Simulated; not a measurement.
Computed with an electronic-structure code (plane waves, PAW, 420 eV cutoff): PBE, scalar-relativistic, no spin polarisation, 6×6×6 k-mesh, Gaussian smearing of 0.05 eV; PAW files: the program's generated set soft_2.

The calculation on XGaO3, where X is one element, gave:

```json
{
  "Space group": "R-3c (No. 167)",
  "Conventional cell": "a = 5.595 Å, b = 5.595 Å, c = 13.461 Å, α = 90.00°, β = 90.00°, γ = 120.00°",
  "Volume": "12.16 Å³/atom",
  "Band gap": "3.36 eV",
  "Smallest direct gap": "3.47 eV",
  "f electrons (orthogonalised atomic orbitals)": "X 0.28",
  "Formation energy from the elements (0 K, uncorrected)": "-2.64 eV/atom",
  "Bulk modulus (Birch–Murnaghan)": "161 GPa",
  "Pressure derivative B0′": "4.8",
  "Shear modulus (Hill)": "67 GPa",
  "Young's modulus": "177 GPa",
  "Poisson's ratio": "0.32",
  "Elastically stable": "yes"
}
```

Sites: X on 6a, Ga on 6b, O on 18e.

**Question.** Which element is X?
A. La
B. Cs
C. Ba
D. Pr

**Answer.** A. X is La, so the compound is LaGaO3.

The chain of runs began from a cell as deposited in COD, expanded in volume.

Kohn–Sham gaps of semilocal functionals lie under measured ones, often by a third or more. These numbers lack spin–orbit coupling.

Wall-clock times with 10 atoms in the input, where recorded: PBE fixed-volume relaxation (7 runs), 15 to 23 s each; PBE single point, 23 s; PBE elastic-constant run, 7.2 min. They ran on 4 threads of Arm Neoverse V1. The times give a sense of scale, and aren't a controlled comparison. The hosts were shared, and the program was a development build.
